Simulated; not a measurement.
**Barrier of one jump, O in SnS**

Theory: DFT PBE, scalar-relativistic, plane waves, PAW. (420 eV cutoff, 3×3×2 k-mesh, shifted by half a step, Gaussian smearing of 0.02 eV, no spin polarisation)

Host crystal, relaxed:

```
Sn S
1.0
     2.05867   -5.91567    0.00000
     2.05867    5.91567    0.00000
     0.00000    0.00000    4.12059
Sn S
2 2
Cartesian
  2.0587 -4.3946 3.0904
  2.0587 4.3946 1.0301
  2.0587 -1.7948 3.0904
  2.0587 1.7948 1.0301
```

In a supercell of 16 host sites, interstitial O hops to an equivalent place, moving 1.82 Å between the relaxed ends. Climbing-image nudged elastic band at fixed cell with images 0 (start) to 6 (end), the path measured over all atoms, converged to 0.05 eV/Å; the order of the saddle wasn't checked, and the small cell leaves errors of about a tenth of an eV.

Supercell rows in host cell vectors: 0 1 -1; 0 1 1; 2 2 0. O was set at (0.464, 0.536, 0.700) of the host cell.

At the relaxed start O has 1 S at 1.64 Å, 1 Sn at 2.34 Å, 1 Sn at 2.39 Å.

**Question.** How high is the barrier, and where does the atom pass?

**Answer.** 0.20 eV at image 2, where O has 1 S at 1.65 Å, 1 Sn at 2.16 Å, 1 Sn at 3.09 Å, 1 Sn at 3.13 Å, 1 Sn at 3.14 Å.

Cost: 1 run of about 64 core-minutes, on Oxide Virtual Turin-like Processor (Zen 5) (shared hosts).